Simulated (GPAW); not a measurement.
CaSi2 in GPAW: convergence with k mesh

Crystal: CaSi2.

```
Ca Si
1.0
     3.85000    0.00000    0.00000
    -1.92500    3.33420    0.00000
     0.00000    0.00000    5.20000
Ca Si
1 2
Direct
  0.00000 0.00000 0.00000
  0.66667 0.33333 0.60000
  0.33333 0.66667 0.40000
```

Measurements of this composition are mostly on another form, of space group No. 166.

| Quantity | Value |
| --- | --- |
| Program | GPAW 26.7.0 |
| Task | convergence study |
| Functional | PBE |
| Potentials or basis | GPAW PAW data sets (gpaw-data 1.2.1) |
| Cutoff | 600 eV |
| Basis | pw |
| k mesh | 2 × 2 × 1 |
| Occupations | fermi-dirac, width 0.05 eV |
| Spin | no spin polarisation |

These are the settings of the first run; the series varies k mesh, with any setting tied to it.

Hardware: 1 thread of Arm Neoverse V1, on a shared host.

**Question.** The values tried are 2 × 2 × 1, 3 × 3 × 2, 4 × 4 × 2, 4 × 4 × 3, 5 × 5 × 3, 6 × 6 × 4, 7 × 7 × 5, 9 × 9 × 6, 11 × 11 × 7, loosest first. From which on does the energy stay within 1 meV/atom of the tightest run that finished?

**Answer.** From 9 × 9 × 6 on.

| k mesh | energy less the tightest run, at zero smearing (meV/atom) | pressure (GPa) | largest force (eV/Å) | gap on the mesh (eV) | SCF cycles | CPU time (s) | peak memory (GiB) |
| --- | --- | --- | --- | --- | --- | --- | --- |
| 2 × 2 × 1 | 745.24 | 4.06 | 0.765 | 0.798 | 10 | 4 | 0.14 |
| 3 × 3 × 2 | 115.90 | -0.33 | 1.011 | 0.000 | 10 | 7 | 0.15 |
| 4 × 4 × 2 | 29.05 | -0.91 | 0.969 | 0.000 | 10 | 8.6 | 0.15 |
| 4 × 4 × 3 | 47.11 | -0.55 | 0.809 | 0.247 | 11 | 10 | 0.15 |
| 5 × 5 × 3 | 17.17 | -0.75 | 0.781 | 0.455 | 10 | 12 | 0.15 |
| 6 × 6 × 4 | 4.52 | -0.92 | 0.833 | 0.000 | 10 | 21 | 0.17 |
| 7 × 7 × 5 | 3.76 | -0.97 | 0.855 | 0.000 | 10 | 27 | 0.18 |
| 9 × 9 × 6 | 0.08 | -0.96 | 0.841 | 0.000 | 10 | 50 | 0.21 |
| 11 × 11 × 7 | 0.00 | -0.97 | 0.845 | 0.000 | 10 | 74 | 0.25 |

Against the tightest run, the pressure stays within 0.1 GPa from 6 × 6 × 4 on; the largest force stays within 0.005 eV/Å from 9 × 9 × 6 on; the gap on the mesh stays within 0.01 eV from 6 × 6 × 4 on. Meshes of other sizes hit other points, so gaps and Fermi surfaces needn't settle smoothly. The tightest run that finished is the yardstick and may itself not be fully converged.
